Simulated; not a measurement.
## Computed properties of AlFe2B2

```
Al Fe B
1.0
     1.46085   -5.49955    0.00000
     1.46085    5.49955    0.00000
     0.00000    0.00000    2.85630
Al Fe B
1 2 2
Direct
  0.50000 0.50000 0.50000
  0.85404 0.14596 0.00000
  0.14596 0.85404 0.00000
  0.29320 0.70680 0.50000
  0.70680 0.29320 0.50000
```

Atom numbers follow the list: Al1, Fe2, Fe3, B4, B5.

The cell is COD entry 4343330, as deposited and not checked against the literature; nothing was relaxed.

Other magnetic orders may lie lower; this is the state that the run reached.

All numbers are computed: DFT, PBE, all-electron LAPW, scalar-relativistic; DFT, PBE, PAW with the program's default frozen-core files, scalar-relativistic; DFT, PBE, all-electron PAW with datasets made for the crystal, scalar-relativistic.

For LAPW: a Γ-centred 10×10×10 k mesh, Fermi–Dirac smearing of 0.05 eV, basis error target 1 meV/atom, spin-polarised from start moments Fe2 3, Fe3 3 μB. PAW takes a cutoff of 420 eV at this cell. The crystal-made all-electron datasets (AE datasets) take a cutoff of 320 eV at this cell. The runs share mesh, smearing and spin set-up. Values come from LAPW unless marked.

```json
{
 "Stress xx, yy, zz (compression positive)": "-1.21, -0.17, -0.83 GPa",
 "Löwdin charges (with 0.25 e of the cell spilling out of the atomic basis, so their sizes and signs hang on that basis)": "Al1 -0.06, Fe2 0.75, B4 -0.60 e",
 "Moment of the cell": "2.65 μB",
 "Bader charges (from the PAW run)": "Al1 +1.73, Fe2 -0.14, B4 -0.72 e",
 "Moments in the spheres": "Al1 -0.03, Fe2 1.38, B4 -0.01 μB",
 "Band gap": "none: bands cross the Fermi level, a metal",
 "Pressure at this cell": "-0.73 GPa",
 "Volume per atom": "9.18 Å³"
}
```

**Question.** Density of states at the Fermi level (0.2 eV bin): what does the calculation give?

**Answer.** 1.80 states/eV per cell.

**Question.** Largest force: what does the calculation give?

**Answer.** 0.103 eV/Å on Fe2.

**Question.** Contact hyperfine fields (crystal-made datasets): what does the calculation give?

**Answer.** Al1 -3.3, Fe2 -3.9, B4 -1.1 T, core polarisation included, positive along the moment of the spin-up electrons.

Run times: 3 timed runs behind this (inputs of 5 atoms) needed 41 to 84 s of wall time each, on 2 threads (processor not recorded). The program was a development build.
